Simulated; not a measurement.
# Varying the input for YAs

All trials start from this input:

```yaml
crystal:
  lattice:
    - [0.0, 2.893, 2.893]
    - [2.893, 0.0, 2.893]
    - [2.893, 2.893, 0.0]
  atoms:
    - { symbol: "Y", position: [0.0, 0.0, 0.0] }
    - { symbol: As, position: [0.5, 0.5, 0.5] }
basis:
  ecutwfc: 420
kpoints:
  mp_grid: { grid: [4, 4, 4] }
hamiltonian:
  xc: pbe
scf:
  occupations: { method: gaussian, width: 0.1 }
output:
  forces: true
  stress: true
  eigenvalues: true
```

Command:

```bash
dft run input.yaml --threads 1 --pin off --max-ram 1331MiB --backend cpu --events-out ev --progress --plain --runs-dir out
```

The run converges in 6 SCF iterations on 8 irreducible k-points: pressure 1.74 GPa, no gap.

Settings here are deliberately varied, not converged. Each trial's input is given as a difference from the reference's; energies are extrapolated to zero smearing where there is one, and pressure is positive in compression. Charged cells sit in a uniform background, and their pressures hang on that convention.

Trial 1 (volume scaled):

```diff
 crystal:
   lattice:
-    - [0.0, 2.893, 2.893]
-    - [2.893, 0.0, 2.893]
-    - [2.893, 2.893, 0.0]
+    - [0.0, 2.8823531991, 2.8823531991]
+    - [2.8823531991, 0.0, 2.8823531991]
+    - [2.8823531991, 2.8823531991, 0.0]
 kpoints:
-  mp_grid: { grid: [4, 4, 4] }
+  mp_grid: { kspacing: 0.63 }
 hamiltonian:
-  xc: pbe
+  xc: lda
 scf:
+  convergence: { dr2_threshold: "1e-13 eV" }
 output:
-  stress: true
+  stress: false
+  optics: { e_range: [0, 10], sigma: 0.2 }
```

The run converges in 9 SCF iterations on 4 irreducible k-points: no gap. It warns that optics were asked on partly filled bands.

Trial 2:

```diff
 basis:
-  ecutwfc: 420
+  ecutwfc: "15 Ry"
 kpoints:
-  mp_grid: { grid: [4, 4, 4] }
+  mp_grid: { grid: [1, 1, 1], shift: [0.84, 0.06, 0.05] }
 scf:
+  mixing: { preconditioner: resta }
+  max_iter: 85
```

The run converges in 8 SCF iterations on 1 irreducible k-point: energy 4.69 eV per atom above the reference, pressure 14.56 GPa (unreliable at so low a cutoff), gap on the sampled k-points 2.51 eV (the reference is a metal, so it comes from the sampling or the changed settings). It warns that the cutoff lies under the recommended one, 420 eV for these potentials.

Trial 3:

```diff
 kpoints:
-  mp_grid: { grid: [4, 4, 4] }
+  mp_grid: { grid: [4, 5, 1] }
```

The run converges in 6 SCF iterations on 11 irreducible k-points: energy 606 meV per atom above the reference, pressure 3.82 GPa, no gap. It warns that the mesh lowers the symmetry.

Trial 4:

```diff
 kpoints:
-  mp_grid: { grid: [4, 4, 4] }
+  mp_grid: { kspacing: 0.54 }
 hamiltonian:
-  xc: pbe
+  xc: pw92
+relax:
+  adjacent_minimum: "off"
+  f_tol: 0.1
+  max_steps: 10
+  cell: {}
```

The relaxation ends after 5 steps and 29 SCF iterations, 11.7 meV per atom in free energy under its start, at 23.19 Å³/atom: pressure 0.02 GPa, no gap.

Trial 5 (one atom moved):

```diff
 crystal:
   atoms:
-    - { symbol: As, position: [0.5, 0.5, 0.5] }
+    - { symbol: As, position: [0.5345661943, 0.5345661943, 0.4654338057] }
+total_charge: 0.25
 basis:
-  ecutwfc: 420
+  ecutwfc: 170
```

The run converges in 8 SCF iterations on 13 irreducible k-points: pressure 5.33 GPa (with the neutralising background of the charged cell) (unreliable at so low a cutoff), largest force 1.042 eV/Å (unreliable too), no gap. It warns that the cutoff lies under the recommended one, 420 eV for these potentials.

Trial 6:

```diff
 kpoints:
-  mp_grid: { grid: [4, 4, 4] }
+  mp_grid: { kspacing: 1.4 }
 scf:
+  n_extra_bands: 20
```

The run converges in 6 SCF iterations on 3 irreducible k-points: energy 495 meV per atom above the reference, pressure 1.14 GPa, no gap.

Wall times with 2 atoms in the input: PBE single point (5 runs), 1.1 to 2 s each; LDA cell relaxation, 6.9 s; LDA single point, 14 s. They ran on one thread (processor not recorded). The times give a sense of scale, and aren't a controlled comparison. The program was a development build.
